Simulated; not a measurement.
Space group Pm-3m (No. 221). a = 3.346 Å, b = 3.346 Å, c = 3.346 Å, α = 90.00°, β = 90.00°, γ = 90.00°
| atom | site | symmetry | x | y | z |
| --- | --- | --- | --- | --- | --- |
| Cd | 1b | m-3m | 0.5000 | 0.5000 | 0.5000 |
| Ag | 1a | m-3m | 0.0000 | 0.0000 | 0.0000 |

Equation of state of this CdAg structure (not necessarily the ground state), with shape and atoms relaxed at each volume where symmetry leaves them free. It has no gap at any of these volumes. Level of theory: DFT r2SCAN, scalar-relativistic, plane waves, PAW.

Settings: cutoff 500 eV, Γ-centred mesh 12×12×12 on the computed 2-atom cell, Gaussian smearing of 0.10 eV; no spin polarisation.

```json
{"V (Å³/atom)": "16.489", "E − E(largest V) (meV/atom)": "54.98", "P (GPa)": "15.83"}
{"V (Å³/atom)": "17.051", "E − E(largest V) (meV/atom)": "8.83", "P (GPa)": "10.63"}
{"V (Å³/atom)": "17.613", "E − E(largest V) (meV/atom)": "-20.75", "P (GPa)": "6.36"}
{"V (Å³/atom)": "18.176", "E − E(largest V) (meV/atom)": "-36.71", "P (GPa)": "2.85"}
{"V (Å³/atom)": "18.738", "E − E(largest V) (meV/atom)": "-41.45", "P (GPa)": "-0.03"}
{"V (Å³/atom)": "19.300", "E − E(largest V) (meV/atom)": "-37.04", "P (GPa)": "-2.39"}
{"V (Å³/atom)": "19.862", "E − E(largest V) (meV/atom)": "-25.13", "P (GPa)": "-4.31"}
{"V (Å³/atom)": "20.612", "E − E(largest V) (meV/atom)": "0.00", "P (GPa)": "-6.32"}
```

Task: Fit a third-order Birch–Murnaghan equation to E(V).

Result: V0 = 18.73 Å³/atom, B0 = 87 GPa, B0' = 5.7.

Wall time of the runs with 2 atoms in the input, where recorded: r2SCAN single point (7 runs), 5.8 to 8.4 s each; r2SCAN cell relaxation, 35 s. They ran on one thread of Arm Neoverse V2. Launch command: `dft run input.yaml --threads 1 --pin off --max-ram 2560MiB --backend cpu --events-out ev --progress --plain --runs-dir out`. This isn't a like-for-like benchmark. The hosts were shared, so the times are rough. The program was a development build.
